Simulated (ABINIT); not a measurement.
Runs of ABINIT 10.8.3 (patched build) on TiTeSe. The structure is trigonal, space group P3m1 (No. 156). The conventional cell has a = 3.685 Å, b = 3.685 Å, c = 6.635 Å, α = 90.00°, β = 90.00°, γ = 120.00°. Te (site symmetry 3m) is surrounded by 3 Ti at 2.79 Å. Se (site symmetry 3m) is surrounded by 3 Ti at 2.54 Å. Around Ti (site symmetry 3m) lie 3 Se at 2.54 Å and 3 Te at 2.79 Å. The cell comes from a database or a generator and needn't be the stable form of this composition.

```csv
task,level,potentials or basis,k mesh,cutoff (eV),bands in the sums,broadening (eV),scissor shift (eV),tensor components,gap on the mesh (eV),pressure (GPa),largest force (eV/Å)
single point,PBEsol,PseudoDojo NC SR PBEsol v0.4 stringent,6 × 6 × 3,1415,-,-,-,-,none,-2.6,0.11
single point,PBEsol,PseudoDojo NC SR PBEsol v0.4.1 standard,6 × 6 × 3,1061,-,-,-,-,none,(a),0.11
optical spectrum,LDA,PseudoDojo NC SR LDA v0.4.1 standard,"8 × 8 × 4, shifted",1088,30,0.1,0,"[11, 33]",-,-4.7,0.31
single point,LDA,PseudoDojo NC SR LDA v0.4.1 standard,6 × 6 × 3,1088,-,-,-,-,none,-4.6,(b)
```

Alike in all rows: no spin polarisation; cell as given; smearing fermi-dirac 0.05 eV.

Q: Estimate the missing entries.

A: (a) -2.8; (b) 0.32.

Caveats: this functional lacks dispersion, which binds the layers, so the pressure and a relaxed spacing across them are unreliable (some runs); the intraband (Drude) term is left out (some runs); spectra need much finer meshes, so this one isn't converged (some runs).

A k mesh can miss the band edges, and the runs leave out spin-orbit coupling on Se, Te.

A gap of «none» marks a metal or a gap under the smearing width.

Not every run made on this cell is shown here.

Timing: 4 timed runs behind this (inputs of 3 atoms) took 50 s to 12 min of wall time each, on 1 to 4 threads or MPI ranks of Arm Neoverse V1 or Intel Xeon Platinum 8488C (Sapphire Rapids). For example: LDA single point, 3.1 min on one thread; PBEsol single point (2 runs), 50 s to 5.6 min each on 1 to 4 threads or MPI ranks. The times give a sense of scale, and aren't a controlled comparison. The hosts were shared with other jobs, which can slow a run.
